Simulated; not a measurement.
**CaPb₃: levels along high-symmetry lines**

```xyz
4
Lattice="4.8910 0.0000 0.0000 0.0000 4.8910 0.0000 0.0000 0.0000 4.8910" Properties=species:S:1:pos:R:3 pbc="T T T"
Ca    0.0000    0.0000    0.0000
Pb    0.0000    2.4455    2.4455
Pb    2.4455    0.0000    2.4455
Pb    2.4455    2.4455    0.0000
```

Atom numbers follow the list: Ca1, Pb2, Pb3, Pb4.

The cell is COD entry 5910096, as deposited and not checked against the literature; nothing was relaxed. It is an old determination, and later ones may differ.

Spin–orbit coupling is left out, though it moves levels of the heavy atoms by tenths of an eV or more.

Method: DFT, LDA, all-electron LAPW, scalar-relativistic.

Settings: a Γ-centred 7×7×7 k mesh, Fermi–Dirac smearing of 0.03 eV, basis error target 1 meV/atom, no spin polarisation.

Points in fractions of the reciprocal vectors of this cell: Γ (0, 0, 0), X (0, 0.5, 0), M (0.5, 0.5, 0), R (0.5, 0.5, 0.5). The path joins them by straight lines in the order Γ–X–M–Γ–R–X–R–M; legs that retrace an earlier one aren't tabulated. Energies are in eV from the Fermi level.

(1) Is there a gap?

(2) List the levels between -20 and 4 eV at the symmetry points.

Answers

(1) none: bands cross the Fermi level, a metal.

(2) 
Γ: -17.03 (×3), -17.01, -16.88 (×2), -16.77 (×3), -16.71 (×2), -16.60, -16.57 (×3), -11.25, -6.79 (×2), -2.62 (×3), 1.81, 2.12 (×3), 2.42 (×2), 2.60 (×3)
X: -17.01, -16.91, -16.86, -16.84 (×2), -16.80 (×3), -16.79, -16.78, -16.75 (×2), -16.71, -16.68, -16.57, -10.14, -9.14, -6.58, -1.85 (×2), -0.76, -0.63, 0.08 (×2), 1.00, 2.65, 2.97 (×2), 3.03
M: -16.92 (×2), -16.87, -16.84, -16.81, -16.80 (×3), -16.79 (×2), -16.76, -16.74, -16.73, -16.67 (×2), -8.94, -8.61 (×2), -3.92, -1.06, -0.46 (×2), 0.29 (×2), 0.49, 2.57, 2.72, 3.38
R: -16.94 (×3), -16.92, -16.90 (×3), -16.75 (×3), -16.74 (×2), -16.60 (×3), -8.29 (×3), -4.33, -3.21 (×3), 1.27, 3.28 (×2), 3.49 (×3)

Cost: the run behind this (4 atoms in its input) took 70 s of wall time on one thread of Intel Xeon Platinum 8488C (Sapphire Rapids), with a peak memory of 0.5 GiB. Command: `dft run input.yaml --threads 1 --pin off --max-ram 4096MiB --backend cpu --events-out ev --progress --plain --runs-dir out`. The host was shared with other jobs. The program was a development build.
